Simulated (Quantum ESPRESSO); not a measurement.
# MnAu (Pm-3m) in Quantum ESPRESSO: reference runs, part 2 of 3

Quantum ESPRESSO 7.5.

### 3 Single point, PBE, collinear spin, ferromagnetic start (atoms moved at random, drawn with an rms of 0.05 Å)

File pw.in:

```
&CONTROL
  calculation = 'scf'
  prefix = 'pwscf'
  outdir = './tmp'
  pseudo_dir = './pseudo'
  tprnfor = .true.
  tstress = .true.
  disk_io = 'nowf'
/
&SYSTEM
  ibrav = 0
  nat = 2
  ntyp = 2
  ecutwfc = 65
  ecutrho = 780
  nbnd = 28
  occupations = 'smearing'
  smearing = 'fd'
  degauss = 0.00367493
  nspin = 2
  starting_magnetization(1) = 0
  starting_magnetization(2) = 0.2667
/
&ELECTRONS
  conv_thr = 4d-10
  electron_maxstep = 120
  mixing_beta = 0.3
/
ATOMIC_SPECIES
Au   196.9666 Au_ONCV_PBE-1.0.oncvpsp.upf
Mn    54.9380 mn_pbe_v1.5.uspp.F.UPF
CELL_PARAMETERS angstrom
   3.2077580700    0.0000000000    0.0000000000
   0.0000000000    3.2077580700    0.0000000000
   0.0000000000    0.0000000000    3.2077580700
ATOMIC_POSITIONS crystal
Au    -0.0006420000   -0.0036180000   -0.0215510000
Mn     0.5004550000    0.5144430000    0.4986280000
K_POINTS automatic
8 8 8 0 0 0
```

Potentials or basis: SSSP 1.3 efficiency PBE.

Started as:

```sh
$ OMP_NUM_THREADS=1 mpirun -n 2 pw.x -nk 2 -in pw.in > pw.out
```

pw.out:

```text
This program is part of the open-source Quantum ESPRESSO suite
     for quantum simulation of materials; please cite
         "P. Giannozzi et al., J. Phys.:Condens. Matter 21 395502 (2009);
         "P. Giannozzi et al., J. Phys.:Condens. Matter 29 465901 (2017);
         "P. Giannozzi et al., J. Chem. Phys. 152 154105 (2020);
     in publications or presentations arising from this work. More details at

     K-points division:     npool     =       2
     Subspace diagonalization in iterative solution of the eigenvalue problem:
     a serial algorithm will be used

     G-vector sticks info
     --------------------
     sticks:   dense  smooth     PW     G-vecs:    dense   smooth      PW
     Sum        2285     757    241                81793    15659    2721

     Using Slab Decomposition

     bravais-lattice index     =            0
     lattice parameter (alat)  =       6.0618  a.u.
     unit-cell volume          =     222.7416 (a.u.)^3
     number of atoms/cell      =            2
     number of atomic types    =            2
     number of electrons       =        34.00
     number of Kohn-Sham states=           28
     kinetic-energy cutoff     =      65.0000  Ry
     charge density cutoff     =     780.0000  Ry
     scf convergence threshold =      4.0E-10
     mixing beta               =       0.3000
     number of iterations used =            8  plain     mixing
     Exchange-correlation=  SLA  PW   PBX  PBC
                           (   1   4   3   4   0   0   0)

     celldm(1)=   6.061784  celldm(2)=   0.000000  celldm(3)=   0.000000
     celldm(4)=   0.000000  celldm(5)=   0.000000  celldm(6)=   0.000000

     crystal axes: (cart. coord. in units of alat)
               a(1) = (   1.000000   0.000000   0.000000 )
               a(2) = (   0.000000   1.000000   0.000000 )
               a(3) = (   0.000000   0.000000   1.000000 )

     reciprocal axes: (cart. coord. in units 2 pi/alat)
               b(1) = (  1.000000  0.000000  0.000000 )
               b(2) = (  0.000000  1.000000  0.000000 )
               b(3) = (  0.000000  0.000000  1.000000 )

     PseudoPot. # 1 for Au read from file:
     Au_ONCV_PBE-1.0.oncvpsp.upf
     Pseudo is Norm-conserving, Zval = 19.0
     Generated using ONCVPSP code by D. R. Hamann
     Using radial grid of 1278 points,  8 beta functions with:
                l(1) =   0
                l(2) =   0
                l(3) =   1
                l(4) =   1
                l(5) =   2
                l(6) =   2
                l(7) =   3
                l(8) =   3

     PseudoPot. # 2 for Mn read from file:
     mn_pbe_v1.5.uspp.F.UPF
     Pseudo is Ultrasoft + core correction, Zval = 15.0
     Generated by new atomic code, or converted to UPF format
     Using radial grid of  859 points,  6 beta functions with:
                l(1) =   0
                l(2) =   0
                l(3) =   1
                l(4) =   1
                l(5) =   2
                l(6) =   2
     Q(r) pseudized with  8 coefficients,  rinner =    0.950   0.950   0.950
                                                       0.950   0.950

     atomic species   valence    mass     pseudopotential
     Au               19.00   196.96660     Au( 1.00)
     Mn               15.00    54.93800     Mn( 1.00)

     Starting magnetic structure
     atomic species   magnetization
     Au              0.000
     Mn              0.267

     No symmetry found

   Cartesian axes

     site n.     atom                  positions (alat units)
         1        Au     tau(   1) = (  -0.0006420  -0.0036180  -0.0215510  )
         2        Mn     tau(   2) = (   0.5004550   0.5144430   0.4986280  )

     number of k points=   260  Fermi-Dirac smearing, width (Ry)=  0.0037

     Number of k-points >= 100: set verbosity='high' to print them.

     Dense  grid:    81793 G-vectors     FFT dimensions: (  54,  54,  54)

     Smooth grid:    15659 G-vectors     FFT dimensions: (  32,  32,  32)

     Check: negative core charge=   -0.000013
     Generating pointlists ...
     new r_m :   0.3479 (alat units)  2.1090 (a.u.) for type    1
     new r_m :   0.3479 (alat units)  2.1090 (a.u.) for type    2

     Initial potential from superposition of free atoms

     starting charge      33.4998, renormalised to      34.0000
     Starting wfcs are   23 randomized atomic wfcs +    5 random wfcs

     Self-consistent Calculation

     iteration #  1     ecut=    65.00 Ry     beta= 0.30
     Davidson diagonalization with overlap
     ethr =  1.00E-02,  avg # of iterations =  4.7

     Threshold (ethr) on eigenvalues was too large:
     Diagonalizing with lowered threshold

     Davidson diagonalization with overlap
     ethr =  8.20E-04,  avg # of iterations =  1.0

     total energy              =    -485.83441343 Ry
     estimated scf accuracy    <       0.28412418 Ry

     total magnetization       =     3.93 Bohr mag/cell
     absolute magnetization    =     4.00 Bohr mag/cell

     iteration #  2     ecut=    65.00 Ry     beta= 0.30
     Davidson diagonalization with overlap
     ethr =  8.36E-04,  avg # of iterations =  1.7

     total energy              =    -485.87099964 Ry
     estimated scf accuracy    <       0.03281373 Ry

     total magnetization       =     3.99 Bohr mag/cell
     absolute magnetization    =     4.09 Bohr mag/cell

     iteration #  3     ecut=    65.00 Ry     beta= 0.30
     Davidson diagonalization with overlap
     ethr =  9.65E-05,  avg # of iterations =  2.2

     total energy              =    -485.87908806 Ry
     estimated scf accuracy    <       0.01636090 Ry

     total magnetization       =     4.05 Bohr mag/cell
     absolute magnetization    =     4.16 Bohr mag/cell

     iteration #  4     ecut=    65.00 Ry     beta= 0.30
     Davidson diagonalization with overlap
     ethr =  4.81E-05,  avg # of iterations =  1.2

     negative rho (up, down):  0.000E+00 7.336E-05

     total energy              =    -485.88375960 Ry
     estimated scf accuracy    <       0.00272436 Ry

     total magnetization       =     4.06 Bohr mag/cell
     absolute magnetization    =     4.18 Bohr mag/cell

     iteration #  5     ecut=    65.00 Ry     beta= 0.30
     Davidson diagonalization with overlap
     ethr =  8.01E-06,  avg # of iterations =  3.3

     negative rho (up, down):  0.000E+00 7.285E-05

     total energy              =    -485.88422725 Ry
     estimated scf accuracy    <       0.00012291 Ry

     total magnetization       =     4.07 Bohr mag/cell
     absolute magnetization    =     4.23 Bohr mag/cell

     iteration #  6     ecut=    65.00 Ry     beta= 0.30
     Davidson diagonalization with overlap
     ethr =  3.61E-07,  avg # of iterations =  2.6

     negative rho (up, down):  0.000E+00 7.686E-05

     total energy              =    -485.88428511 Ry
     estimated scf accuracy    <       0.00001894 Ry

     total magnetization       =     4.08 Bohr mag/cell
     absolute magnetization    =     4.24 Bohr mag/cell

     iteration #  7     ecut=    65.00 Ry     beta= 0.30
     Davidson diagonalization with overlap
     ethr =  5.57E-08,  avg # of iterations =  1.9

     negative rho (up, down):  0.000E+00 7.707E-05

     total energy              =    -485.88429475 Ry
     estimated scf accuracy    <       0.00000288 Ry

     total magnetization       =     4.08 Bohr mag/cell
     absolute magnetization    =     4.25 Bohr mag/cell

     iteration #  8     ecut=    65.00 Ry     beta= 0.30
     Davidson diagonalization with overlap
     ethr =  8.47E-09,  avg # of iterations =  2.0

     negative rho (up, down):  0.000E+00 7.715E-05

     total energy              =    -485.88429610 Ry
     estimated scf accuracy    <       0.00000029 Ry

     total magnetization       =     4.08 Bohr mag/cell
     absolute magnetization    =     4.25 Bohr mag/cell

     iteration #  9     ecut=    65.00 Ry     beta= 0.30
     Davidson diagonalization with overlap
     ethr =  8.47E-10,  avg # of iterations =  1.1

     negative rho (up, down):  0.000E+00 7.726E-05

     total energy              =    -485.88429617 Ry
     estimated scf accuracy    <       0.00000017 Ry

     total magnetization       =     4.08 Bohr mag/cell
     absolute magnetization    =     4.25 Bohr mag/cell

     iteration # 10     ecut=    65.00 Ry     beta= 0.30
     Davidson diagonalization with overlap
     ethr =  4.97E-10,  avg # of iterations =  2.0

     negative rho (up, down):  0.000E+00 7.727E-05

     total energy              =    -485.88429623 Ry
     estimated scf accuracy    <          5.4E-09 Ry

     total magnetization       =     4.08 Bohr mag/cell
     absolute magnetization    =     4.25 Bohr mag/cell

     iteration # 11     ecut=    65.00 Ry     beta= 0.30
     Davidson diagonalization with overlap
     ethr =  1.58E-11,  avg # of iterations =  2.0

     negative rho (up, down):  0.000E+00 7.730E-05

     total energy              =    -485.88429623 Ry
     estimated scf accuracy    <          3.4E-09 Ry

     total magnetization       =     4.08 Bohr mag/cell
     absolute magnetization    =     4.25 Bohr mag/cell

     iteration # 12     ecut=    65.00 Ry     beta= 0.30
     Davidson diagonalization with overlap
     ethr =  1.00E-11,  avg # of iterations =  1.6

     negative rho (up, down):  0.000E+00 7.730E-05

     Magnetic moment per site  (integrated on atomic sphere of radius R)
     atom   1 (R=0.348)  charge= 16.8607  magn=  0.0916
     atom   2 (R=0.348)  charge= 13.4660  magn=  3.8880

     End of self-consistent calculation

     Number of k-points >= 100: set verbosity='high' to print the bands.

     the Fermi energy is    17.4087 ev

!    total energy              =    -485.88429624 Ry
     estimated scf accuracy    <          4.0E-11 Ry
     smearing contrib. (-TS)   =      -0.00076439 Ry
     internal energy E=F+TS    =    -485.88353185 Ry

     The total energy is F=E-TS. E is the sum of the following terms:
     one-electron contribution =    -197.20099644 Ry
     hartree contribution      =     112.89890754 Ry
     xc contribution           =     -52.03379687 Ry
     ewald contribution        =    -349.54764609 Ry

     total magnetization       =     4.08 Bohr mag/cell
     absolute magnetization    =     4.25 Bohr mag/cell

     convergence has been achieved in  12 iterations

     negative rho (up, down):  0.000E+00 7.730E-05

     Forces acting on atoms (cartesian axes, Ry/au):

     atom    1 type  1   force =     0.00058691    0.00959043    0.01067257
     atom    2 type  2   force =    -0.00058691   -0.00959043   -0.01067257

     Total force =     0.020309     Total SCF correction =     0.000037

     Computing stress (Cartesian axis) and pressure

     negative rho (up, down):  0.000E+00 7.730E-05
          total   stress  (Ry/bohr**3)                   (kbar)     P=        7.69
   0.00006054   0.00000117   0.00000130            8.91        0.17        0.19
   0.00000117   0.00004958   0.00002115            0.17        7.29        3.11
   0.00000130   0.00002115   0.00004677            0.19        3.11        6.88

=------------------------------------------------------------------------------=
   JOB DONE.
=------------------------------------------------------------------------------=
```

Hardware: 2 MPI ranks of AMD EPYC 7R43 (Zen 3), shared host.

What came out:

- Free energy: -6610.7926 eV
- Pressure: 0.8 GPa
- Largest force: 0.369 eV/Å
- Band gap on the k mesh: none (metal or under the smearing width)
- Net moment: 4.08 μB per cell
- Absolute moment: 4.25 μB per cell
- Site moments: Au +0.09; Mn +3.89 μB
- Valence electrons inside the program's atomic spheres: Au 16.86; Mn 13.47

Forces in eV/Å, atoms in the order of the input:
```
Au   0.015  0.247  0.274
Mn  -0.015 -0.247 -0.274
```

Spin-orbit coupling is left out, which matters for the levels of Au.

### 4 Single point, PBE, collinear spin, ferromagnetic start, 15.51 Å³/atom

Changes to pw.in since step 3:

```diff
@@ -32,8 +32,8 @@
 CELL_PARAMETERS angstrom
-   3.2077580700    0.0000000000    0.0000000000
-   0.0000000000    3.2077580700    0.0000000000
-   0.0000000000    0.0000000000    3.2077580700
+   3.1422752455    0.0000000000    0.0000000000
+   0.0000000000    3.1422752455    0.0000000000
+   0.0000000000    0.0000000000    3.1422752455
 ATOMIC_POSITIONS crystal
-Au    -0.0006420000   -0.0036180000   -0.0215510000
-Mn     0.5004550000    0.5144430000    0.4986280000
+Au     0.0000000000    0.0000000000    0.0000000000
+Mn     0.5000000000    0.5000000000    0.5000000000
 K_POINTS automatic
```

Started as:

```sh
$ OMP_NUM_THREADS=1 mpirun -n 2 pw.x -nk 2 -in pw.in > pw.out
```

Hardware: 2 MPI ranks of AMD EPYC 7R43 (Zen 3), shared host.

It converged, with:

```yaml
Free_energy: -6610.7572 eV
Pressure: 8.3 GPa
Band_gap_on_the_k_mesh: none (metal or under the smearing width)
Net_moment: 3.92 μB per cell
Absolute_moment: 4.10 μB per cell
Site_moments: Au +0.09; Mn +3.76 μB
Valence_electrons_inside_the_program's_atomic_spheres: Au 16.95; Mn 13.58
```

### 5 Single point, PBE, collinear spin, ferromagnetic start, 15.84 Å³/atom

Changes to pw.in since step 4:

```diff
@@ -32,5 +32,5 @@
 CELL_PARAMETERS angstrom
-   3.1422752455    0.0000000000    0.0000000000
-   0.0000000000    3.1422752455    0.0000000000
-   0.0000000000    0.0000000000    3.1422752455
+   3.1644046735    0.0000000000    0.0000000000
+   0.0000000000    3.1644046735    0.0000000000
+   0.0000000000    0.0000000000    3.1644046735
 ATOMIC_POSITIONS crystal
```

Started as:

```sh
$ OMP_NUM_THREADS=1 mpirun -n 2 pw.x -nk 2 -in pw.in > pw.out
```

Hardware: 2 MPI ranks of AMD EPYC 7R43 (Zen 3), shared host.

It converged, with:

* Free energy: -6610.7854 eV
* Pressure: 5.3 GPa
* Band gap on the k mesh: none (metal or under the smearing width)
* Net moment: 3.97 μB per cell
* Absolute moment: 4.15 μB per cell
* Site moments: Au +0.08; Mn +3.81 μB
* Valence electrons inside the program's atomic spheres: Au 17.00; Mn 13.58

### 6 Single point, PBE, collinear spin, ferromagnetic start, 16.17 Å³/atom

Changes to pw.in since step 5:

```diff
@@ -32,5 +32,5 @@
 CELL_PARAMETERS angstrom
-   3.1644046735    0.0000000000    0.0000000000
-   0.0000000000    3.1644046735    0.0000000000
-   0.0000000000    0.0000000000    3.1644046735
+   3.1862288437    0.0000000000    0.0000000000
+   0.0000000000    3.1862288437    0.0000000000
+   0.0000000000    0.0000000000    3.1862288437
 ATOMIC_POSITIONS crystal
```

Potentials or basis: SSSP 1.3 efficiency PBE.

Started as:

```sh
$ OMP_NUM_THREADS=1 mpirun -n 2 pw.x -nk 2 -in pw.in > pw.out
```

Results (log left out):

* Free energy: -6610.8020 eV
* Pressure: 2.7 GPa
* Band gap on the k mesh: none (metal or under the smearing width)
* Net moment: 4.03 μB per cell
* Absolute moment: 4.20 μB per cell
* Site moments: Au +0.08; Mn +3.87 μB
* Valence electrons inside the program's atomic spheres: Au 17.04; Mn 13.59

### 7 Single point, PBE, collinear spin, ferromagnetic start, 16.50 Å³/atom

Changes to pw.in since step 6:

```diff
@@ -32,5 +32,5 @@
 CELL_PARAMETERS angstrom
-   3.1862288437    0.0000000000    0.0000000000
-   0.0000000000    3.1862288437    0.0000000000
-   0.0000000000    0.0000000000    3.1862288437
+   3.2077580700    0.0000000000    0.0000000000
+   0.0000000000    3.2077580700    0.0000000000
+   0.0000000000    0.0000000000    3.2077580700
 ATOMIC_POSITIONS crystal
```

Started as:

```sh
$ OMP_NUM_THREADS=1 mpirun -n 2 pw.x -nk 2 -in pw.in > pw.out
```

Results (log left out):

```
Free energy                                           : -6610.8085 eV
Pressure                                              : 0.4 GPa
Band gap on the k mesh                                : none (metal or under the smearing width)
Net moment                                            : 4.08 μB per cell
Absolute moment                                       : 4.25 μB per cell
Site moments                                          : Au +0.08; Mn +3.92 μB
Valence electrons inside the program's atomic spheres : Au 17.08; Mn 13.59
```

[end of part 2 of 3]
